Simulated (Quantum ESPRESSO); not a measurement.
## Bi2Te2S under changes of volume

One of the cells (36.387 Å³/atom); the others are scaled copies at fixed shape and fractional positions:

```
Bi Te S
1.0
     4.44224    0.00000    0.00000
     0.00345    4.44520    0.00000
     1.92184    1.66324    9.21358
Bi Te S
2 2 1
Cartesian
  1.9967 1.6976 6.6769
  4.3708 4.4108 2.5367
  2.1118 2.0537 3.2444
  4.2558 4.0547 5.9691
  0.0000 0.0000 0.0000
```

The cell comes from a database or a generator and needn't be the stable form of this composition.

| Quantity | Value |
| --- | --- |
| Program | Quantum ESPRESSO 7.5 |
| Functional | PBE |
| Potentials or basis | SSSP 1.3 efficiency PBE |
| Cutoff | 748 eV |
| Density cutoff | 5987 eV |
| k mesh | 6 × 6 × 3 |
| Occupations | fermi-dirac, width 0.05 eV |
| Spin | no spin polarisation |

```tsv
volume (Å³/atom)	energy over the lowest point (meV/atom)	pressure (GPa)
34.204	18.58	2.9
34.932	7.66	1.8
35.660	?	?
36.387	0.00	-0.1
37.115	2.29	-0.9
37.843	8.09	-1.7
38.571	17.02	-2.3
```

Problem. What does the run at 35.660 Å³/atom give?

Solution. Energy over the lowest point 1.63 meV/atom; pressure 0.8 GPa.

Worked out: A Birch-Murnaghan fit of order 3 (a polynomial in V^(-2/3)) to the other rows has its minimum at 36.31 Å³/atom with B0 = V·E''(V) = 44 GPa and B' = 4.6 at fixed shape and positions, which overstates the stiffness. It gives 1.64 meV/atom at 35.660 Å³/atom, against the run's 1.63, and -dE/dV = 0.8 GPa, against 0.8.

Energies are extrapolated to zero smearing.

Timing: 7 timed runs behind this (PBE single point; inputs of 5 atoms) needed 97 s to 2.2 min of wall time each (median 1.7 min), on 2 MPI ranks of Intel Xeon 6975P-C (Granite Rapids). Launch command: `OMP_NUM_THREADS=1 mpirun -n 2 pw.x -nk 2 -in pw.in > pw.out`. The hosts were shared with other jobs, which can slow a run.
